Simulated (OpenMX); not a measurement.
# HfS2 under changes of volume

One of the cells (23.157 Å³/atom); the others are scaled copies at fixed shape and fractional positions:

```
Hf S
1.0
     3.63966    0.00000    0.00000
    -1.81983    3.15204    0.00000
     0.00000    0.00000    6.05556
Hf S
1 2
Direct
  0.00000 0.00000 0.00000
  0.33333 0.66667 0.23605
  0.66667 0.33333 0.76395
```

The cell is a database's computed one.

| Item | Value |
| --- | --- |
| Program | OpenMX 3.8.5 |
| Functional | LDA |
| Potentials or basis | OpenMX 2013 LDA set, Hf7.0-s3p2d2f1, S7.0-s2p2d1f1, fixed grid of 36 × 36 × 72 points |
| k mesh | 9 × 9 × 5 |
| Occupations | fermi-dirac, width 0.05 eV |
| Spin | no spin polarisation |

```csv
volume (Å³/atom),energy over the lowest point (meV/atom),gap on the mesh (eV),largest force (eV/Å)
21.768,4.08,1.00,0.704
22.231,0.00,1.02,0.418
22.694,2.25,1.04,0.151
23.157,10.18,1.06,0.098
23.620,23.29,1.07,0.329
24.084,?,?,?
24.547,62.81,1.09,0.744
```

Question: What does the run at 24.084 Å³/atom give?

Answer: Energy over the lowest point 40.94 meV/atom; gap on the mesh 1.08 eV; largest force 0.544 eV/Å.

Worked out: A Birch-Murnaghan fit of order 3 (a polynomial in V^(-2/3)) to the other rows has its minimum at 22.29 Å³/atom with B0 = V·E''(V) = 104 GPa and B' = 4.2 at fixed shape and positions, which overstates the stiffness. It gives 40.99 meV/atom at 24.084 Å³/atom, against the run's 40.94. A straight line through the other rows of the gap, of slope 0.759 eV per unit of ln V, gives 1.08 eV, against the run's 1.08.

Energies are extrapolated to zero smearing.

Caveats: spin-orbit coupling is left out, which moves the levels of the heavy elements; an odd mesh through Γ misses points on the zone boundary, where band edges often lie; the basis of atomic orbitals isn't converged, which shifts pressures, moduli and gaps.

Cost: 7 timed runs behind this (LDA single point; inputs of 3 atoms) took 3.7 to 4.4 min of wall time each (median 4.2 min), on one thread of AMD EPYC 7571. Launch command: `openmx HfS2.dat -nt 1 > HfS2.std`. The hosts were shared with other jobs.
